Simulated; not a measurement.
# Calculated Al-27 NMR of the central transition for TaAlO4

Cell: a computed structure from the Materials Project (it need not be an observed phase), taken as it stands.

Space group Pbcn (No. 60); a = 4.4747, b = 11.2854, c = 4.7596 Å.

| site | Wyckoff | site symmetry | x | y | z |
| --- | --- | --- | --- | --- | --- |
| Ta | 4c | .2. | 0.5000 | 0.3318 | 0.7500 |
| Al | 4c | .2. | 0.5000 | 0.0649 | 0.7500 |
| O9 | 8d | 1 | 0.7324 | 0.0572 | 0.4233 |
| O17 | 8d | 1 | 0.7742 | 0.6870 | 0.9187 |

One atom of each set is listed.

Computed with an electronic-structure code: DFT, PBE, plane waves and PAW, scalar-relativistic, 420 eV cutoff, Γ-centred 5×2×5 k-points, Fermi–Dirac smearing 0.02 eV.

Al-27 has I = 5/2 and Q = 146.6 mb (Pyykkö 2018); at 7.05 T its Larmor frequency is ν₀ = 78.3 MHz. Only the quadrupole interaction is simulated: positions count from each site's isotropic chemical shift, and J coupling is left out, as are shift anisotropy and dipolar coupling, which fast spinning averages.

(1) Simulate the second-order pattern (fast magic-angle spinning, Gaussian broadening 0.05 kHz) of site Al (6 O at 1.87–1.91 Å).

Results:

(1) The calculation gives C_Q = -2.07 MHz and η = 0.60, so ν_Q = 0.310 MHz and the centre of gravity lies at -4.71 ppm (-0.368 kHz).

```json
{"offset (kHz)": "-0.9189", "height": "0"}
{"offset (kHz)": "-0.8944", "height": "1"}
{"offset (kHz)": "-0.8699", "height": "5"}
{"offset (kHz)": "-0.8454", "height": "8"}
{"offset (kHz)": "-0.8209", "height": "9"}
{"offset (kHz)": "-0.7964", "height": "9"}
{"offset (kHz)": "-0.7719", "height": "10"}
{"offset (kHz)": "-0.7474", "height": "12"}
{"offset (kHz)": "-0.7229", "height": "19"}
{"offset (kHz)": "-0.6984", "height": "25"}
{"offset (kHz)": "-0.6738", "height": "28"}
{"offset (kHz)": "-0.6493", "height": "30"}
{"offset (kHz)": "-0.6248", "height": "31"}
{"offset (kHz)": "-0.6003", "height": "33"}
{"offset (kHz)": "-0.5758", "height": "35"}
{"offset (kHz)": "-0.5513", "height": "38"}
{"offset (kHz)": "-0.5268", "height": "44"}
{"offset (kHz)": "-0.5023", "height": "60"}
{"offset (kHz)": "-0.4778", "height": "89"}
{"offset (kHz)": "-0.4533", "height": "100"}
{"offset (kHz)": "-0.4288", "height": "88"}
{"offset (kHz)": "-0.4042", "height": "79"}
{"offset (kHz)": "-0.3797", "height": "77"}
{"offset (kHz)": "-0.3552", "height": "80"}
{"offset (kHz)": "-0.3307", "height": "87"}
{"offset (kHz)": "-0.3062", "height": "94"}
{"offset (kHz)": "-0.2817", "height": "87"}
{"offset (kHz)": "-0.2572", "height": "73"}
{"offset (kHz)": "-0.2327", "height": "64"}
{"offset (kHz)": "-0.2082", "height": "58"}
{"offset (kHz)": "-0.1837", "height": "53"}
{"offset (kHz)": "-0.1592", "height": "50"}
{"offset (kHz)": "-0.1347", "height": "47"}
{"offset (kHz)": "-0.1101", "height": "44"}
{"offset (kHz)": "-0.0856", "height": "42"}
{"offset (kHz)": "-0.0611", "height": "39"}
{"offset (kHz)": "-0.0366", "height": "31"}
{"offset (kHz)": "-0.0121", "height": "15"}
{"offset (kHz)": "0.0124", "height": "3"}
{"offset (kHz)": "0.0369", "height": "0"}
```

At this cell the PBE pressure is 7 GPa, so with PBE the cell would grow if it were relaxed. The entry's cell may itself be off.

The run behind this (24 atoms in its input) took 45 s of wall time on one thread of Arm Neoverse V2. The command was `dft run input.yaml --threads 1 --pin off --max-ram 3072MiB --backend cpu --events-out ev --progress --plain --runs-dir out`. The host was shared with other jobs. The program was a development build.
